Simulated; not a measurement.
## Calculated quadrupolar parameters for Li₆MgBr₈

The cell is a computed structure from the Materials Project (it need not be an observed phase), atoms as given.

```
CELL_PARAMETERS angstrom
0.00000 5.45921 5.45921
5.45921 0.00000 5.45921
5.45921 5.45921 0.00000
ATOMIC_POSITIONS crystal
Li 0.00000 0.50000 0.00000
Li 0.50000 0.00000 0.00000
Li 0.00000 0.50000 0.50000
Li 0.50000 0.00000 0.50000
Li 0.00000 0.00000 0.50000
Li 0.50000 0.50000 0.00000
Mg 0.00000 0.00000 0.00000
Br 0.25000 0.25000 0.25000
Br 0.75000 0.75000 0.75000
Br 0.24447 0.75553 0.24447
Br 0.24447 0.75553 0.75553
Br 0.75553 0.24447 0.24447
Br 0.75553 0.75553 0.24447
Br 0.24447 0.24447 0.75553
Br 0.75553 0.24447 0.75553
```

Sites (sets of like atoms) are named by element and the number of their first atom in this list.

Computed with an electronic-structure code: DFT, r2SCAN, plane waves and PAW, scalar-relativistic, 500 eV cutoff, Γ-centred 5×5×5 k-points, Fermi–Dirac smearing 0.02 eV.

C_Q = eQV_zz/h, which is 24.18 MHz for Q = 1 b and V_zz = 10²¹ V/m²; η = (V_xx − V_yy)/V_zz.

Li-6: I = 1, Q = -0.8080 mb; ²⁵Mg: I = 5/2, Q = 199.4 mb; Br-81: I = 3/2, Q = 257.9 mb. Quadrupole moments are those of Pyykkö's year-2017 table.

```csv
site,atoms (order as listed),first shell,"V_xx, V_yy, V_zz (10²¹ V/m²)",η,C_Q (MHz)
Li,"1, 2, 3, 4, 5, 6",6 Br at 2.73 Å,"0.00, 0.00, 0.00",–,≈0
Mg,7,6 Br at 2.67 Å,"0.00, 0.00, 0.00",–,0
Br8,"8, 9",6 Li at 2.73 Å,"0.00, 0.00, 0.00",–,0
Br10,"10, 11, 12, 13, 14, 15","1 Mg at 2.67 Å, 4 Li at 2.73 Å","-0.74, -0.74, 1.48",0.00,9.24
```

An axis of threefold or higher order runs through Br10, so V_zz lies along it and η is zero. Mg and Br8 sit on a cubic site, where every gradient vanishes.

The run behind this (15 atoms in its input) took 25 s of wall time on one thread of Intel Xeon Platinum 8488C (Sapphire Rapids). The command was `dft run input.yaml --threads 1 --pin off --max-ram 2560MiB --backend cpu --events-out ev --progress --plain --runs-dir out`. The host was shared with other jobs. The program was a development build.
